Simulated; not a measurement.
## Trial structures of BaMg2As2

BaMg2As2 was placed in 6 structures, taken from a database of computed structures, borrowed from other compounds or built from prototypes, and relaxed with PBEsol and then r2SCAN+rVV10 in a plane-wave code, symmetry kept. Energies are static, from a final single point; gaps are the least over its mesh and special points. Computed values for non-magnetic cells; some structures come from databases, others from prototypes and may be hypothetical.

```csv
start,ends in,volume (Å³/atom),"energy, r2SCAN+rVV10 (meV/atom)","gap, r2SCAN+rVV10 (eV)",shaken (PBEsol)
BaCu2O2 type (No. 141),I4_1/amd,30.91,406,0.54,not tested
CaAl2Si2 type,P-3m1,26.73,0,1.41,returns (10 atoms)
NbS2Cl2 type (No. 12),C2/m,31.90,680,metal,not tested
CaGa2P2 type (No. 194),P6_3/mmc,32.26,321,1.06,not tested
database cell P-3m1 (5 atoms),P-3m1,26.73,0,1.41,returns (10 atoms)
CaBe2N2 type (No. 140),I4/mcm,27.16,272,0.47,not tested
```
Energies count from the lowest cell; the last column tells what a randomly displaced small cell does when relaxed without symmetry, which tests only the distortions that fit it.

Of the symmetric cells the lowest is the one started from CaAl2Si2 type, which ends in P-3m1 (No. 164), 272 meV an atom below the next (CaBe2N2 type (No. 140)). Other structures, not tried here, could lie lower.

The start from database cell P-3m1 (5 atoms) relaxes into the same structure as CaAl2Si2 type.

The cells in order of energy (the first three):
- CaAl2Si2 type: P-3m1, 26.73 Å³ an atom. Around Ba lie 6 As at 3.34 Å; around Mg lie 4 As at 2.70 Å; around As lie 4 Mg at 2.70 Å and 3 Ba at 3.34 Å.
- CaBe2N2 type (No. 140): I4/mcm, 27.16 Å³ an atom. Ba is surrounded by 8 As at 3.66 Å and 2 Ba at 3.78 Å and 8 Mg at 3.86 Å; Mg is surrounded by 3 As at 2.47–2.53 Å and 4 Ba at 3.86 Å; As is surrounded by 3 Mg at 2.47–2.53 Å and 4 Ba at 3.66 Å.
- CaGa2P2 type (No. 194): P6_3/mmc, 32.26 Å³ an atom. Around Ba lie 6 As at 3.36 Å; around Mg lie 3 As at 2.61 Å; around As lie 3 Mg at 2.61 Å and 3 Ba at 3.36 Å.

The lowest symmetric cell:
```yaml
crystal:
  lattice:
    - [4.46975, 0.00000, 0.00000]
    - [-2.23488, 3.87092, 0.00000]
    - [0.00000, 0.00000, 7.72442]
  atoms:
    - { symbol: Ba, position: [0.00000, 0.00000, 0.00000] }
    - { symbol: Mg, position: [0.33333, 0.66667, 0.62287] }
    - { symbol: Mg, position: [0.66667, 0.33333, 0.37713] }
    - { symbol: As, position: [0.33333, 0.66667, 0.27349] }
    - { symbol: As, position: [0.66667, 0.33333, 0.72651] }
```

Spin-orbit coupling is left out.

Wall times with 5 to 10 atoms in the input: r2SCAN+rVV10 single point (6 runs), 20 to 56 s each; PBEsol relaxation (8 runs), 19 s to 2 min each; r2SCAN+rVV10 relaxation (6 runs), 39 s to 3 min each. They ran on 2 to 4 threads of various AMD EPYC, Arm Neoverse and Intel Xeon processors. Launch command of the longest: `dft run input.yaml --threads 4 --pin off --max-ram 4608MiB --backend cpu --events-out ev --progress --plain --runs-dir out`. This isn't a like-for-like benchmark. The hosts were shared, and the program was a development build.
